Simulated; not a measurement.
Input and command of a plane-wave DFT calculation:

```yaml
crystal:
  lattice:
    - [5.8027911564, 0.0, 0.0]
    - [-2.9013955782, 5.0253645543, 0.0]
    - [0.0, 0.0, 22.7379591391]
  atoms:
    - { symbol: Au, position: [0.3333333333, 0.1666666667, 0.3518345666] }
    - { symbol: Au, position: [0.3333333333, 0.6666666667, 0.3518345666] }
    - { symbol: Au, position: [0.8333333333, 0.1666666667, 0.3518345666] }
    - { symbol: Au, position: [0.8333333333, 0.6666666667, 0.3518345666] }
    - { symbol: Au, position: [0.6666666667, 0.3333333333, 0.4615173333] }
    - { symbol: Au, position: [0.6666666667, 0.8333333333, 0.4615173333] }
    - { symbol: Au, position: [0.1666666667, 0.3333333333, 0.4615173333] }
    - { symbol: Au, position: [0.1666666667, 0.8333333333, 0.4615173333] }
    - { symbol: Au, position: [0.0, 0.5, 0.5711981249] }
    - { symbol: Au, position: [0.0, 0.0, 0.5711981249] }
    - { symbol: Au, position: [0.5, 0.5, 0.5711981249] }
    - { symbol: Au, position: [0.5, 0.0, 0.5711981249] }
    - { symbol: O, position: [0.6666666667, 0.8333333333, 0.6873035319] }
    - { symbol: C, position: [0.6517916083, 1.0387683079, 0.6873035319] }
    - { symbol: S, position: [0.63240787, 1.3062531306, 0.6873035319] }
basis:
  ecutwfc: 420
kpoints:
  mp_grid: { grid: [4, 4, 1] }
hamiltonian:
  xc: pbe
  dispersion: d3bj
scf:
  occupations: { method: gaussian, width: 0.1 }
output:
  forces: true
  eigenvalues: true
  write_density: true
  write_potential: true
  elf: true
  volumetric_format: npy
relax:
  adjacent_minimum: "off"
  f_tol: 0.04
  max_steps: 100
  constraints: [{ sites: [0, 1, 2, 3] }]
efield:
  axis: 3
  dipole_correction: true
  ramp_width: 0.04
```

```bash
dft run input.yaml --threads 4 --pin off --max-ram 10240MiB --backend cpu --events-out ev --progress --plain --runs-dir out
```

Processor: Arm Neoverse V2, 4 threads, on a host shared with other jobs.

Question: Estimate time, memory and problem size.

Answer: About 4.1 min on 4 threads of Arm Neoverse V2, with other jobs on the host, peak memory 2.3 GiB. It solves 147 bands at 10 k points (the mesh reduced by symmetry) with about 12963 plane waves, in 70 SCF iterations over 8 ionic steps.
